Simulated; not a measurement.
Geometry optimisation: input, command and trajectory.

```yaml
crystal:
  lattice:
    - [3.9937628409, 0.0, 0.0]
    - [0.0, 3.9937628409, 0.0]
    - [0.0, 0.0, 3.9937628409]
  atoms:
    - { symbol: Mn, position: [0.0, 0.5, 0.5], spin: 3.18 }
    - { symbol: Mn, position: [0.5, 0.0, 0.5], spin: 3.18 }
    - { symbol: Mn, position: [0.5, 0.5, 0.0], spin: 3.18 }
    - { symbol: Ag, position: [0.0, 0.0, 0.0] }
    - { symbol: "N", position: [0.5, 0.5, 0.5] }
basis:
  ecutwfc: 420
kpoints:
  mp_grid: { grid: [10, 10, 10] }
hamiltonian:
  xc: pbe
  dispersion: d3bj
scf:
  occupations: { method: gaussian, width: 0.1 }
output:
  forces: true
  stress: true
  eigenvalues: true
  populations: true
magnetization:
  spin_polarized: true
relax:
  adjacent_minimum: "off"
  f_tol: 0.005
  max_steps: 50
  cell: { stress_tol: 0.05 }
```

```bash
dft run input.yaml --threads 1 --pin off --max-ram 2560MiB --backend cpu --events-out ev --progress --plain --runs-dir out
```

These are results of an electronic-structure code, DFT PBE+D3(BJ), scalar-relativistic, plane waves, PAW, not measurements.

Of 4 frames 4 are shown, positions in Å and forces in eV/Å; the SCF threshold varies from step to step. Steps run on the plane waves of an earlier cell, with a Pulay correction in the pressure. The basis is chosen afresh for the last frame, the zero of the energies, and at times for earlier ones too; energy and pressure step there, also at an unchanged geometry.

```xyz
5
Lattice="3.9938 0.0000 0.0000 0.0000 3.9938 0.0000 0.0000 0.0000 3.9938" Properties=species:S:1:pos:R:3:forces:R:3 pbc="T T T" step=1 free_energy_over_end_meV_per_atom=5.67 pressure_GPa=-4.31
Mn    0.0000    1.9969    1.9969    0.0000    0.0000    0.0000
Mn    1.9969    0.0000    1.9969    0.0000    0.0000    0.0000
Mn    1.9969    1.9969    0.0000    0.0000    0.0000    0.0000
Ag    0.0000    0.0000    0.0000    0.0000    0.0000    0.0000
N     1.9969    1.9969    1.9969    0.0000    0.0000    0.0000
5
Lattice="3.9665 0.0000 0.0000 0.0000 3.9665 0.0000 0.0000 0.0000 3.9665" Properties=species:S:1:pos:R:3:forces:R:3 pbc="T T T" step=2 free_energy_over_end_meV_per_atom=0.49 pressure_GPa=-1.63
Mn    0.0000    1.9832    1.9832    0.0000    0.0000    0.0000
Mn    1.9832    0.0000    1.9832    0.0000    0.0000    0.0000
Mn    1.9832    1.9832    0.0000    0.0000    0.0000    0.0000
Ag    0.0000    0.0000    0.0000    0.0000    0.0000    0.0000
N     1.9832    1.9832    1.9832    0.0000    0.0000    0.0000
5
Lattice="3.9502 0.0000 0.0000 0.0000 3.9502 0.0000 0.0000 0.0000 3.9502" Properties=species:S:1:pos:R:3:forces:R:3 pbc="T T T" step=3 free_energy_over_end_meV_per_atom=-0.49 pressure_GPa=0.01
Mn    0.0000    1.9751    1.9751    0.0000    0.0000    0.0000
Mn    1.9751    0.0000    1.9751    0.0000    0.0000    0.0000
Mn    1.9751    1.9751    0.0000    0.0000    0.0000    0.0000
Ag    0.0000    0.0000    0.0000    0.0000    0.0000    0.0000
N     1.9751    1.9751    1.9751    0.0000    0.0000    0.0000
5
Lattice="3.9502 0.0000 0.0000 0.0000 3.9502 0.0000 0.0000 0.0000 3.9502" Properties=species:S:1:pos:R:3:forces:R:3 pbc="T T T" step=4 free_energy_over_end_meV_per_atom=0.00 pressure_GPa=-0.03
Mn    0.0000    1.9751    1.9751    0.0000    0.0000    0.0000
Mn    1.9751    0.0000    1.9751    0.0000    0.0000    0.0000
Mn    1.9751    1.9751    0.0000    0.0000    0.0000    0.0000
Ag    0.0000    0.0000    0.0000    0.0000    0.0000    0.0000
N     1.9751    1.9751    1.9751    0.0000    0.0000    0.0000
```

Time: 92 s on 1 thread of Arm Neoverse V2, on a shared host, peak memory 0.54 GiB.

The state reached may not be the lowest one. The program reads another magnetic order as possibly lower. Moments started parallel, and an antiferromagnetic order may lie lower.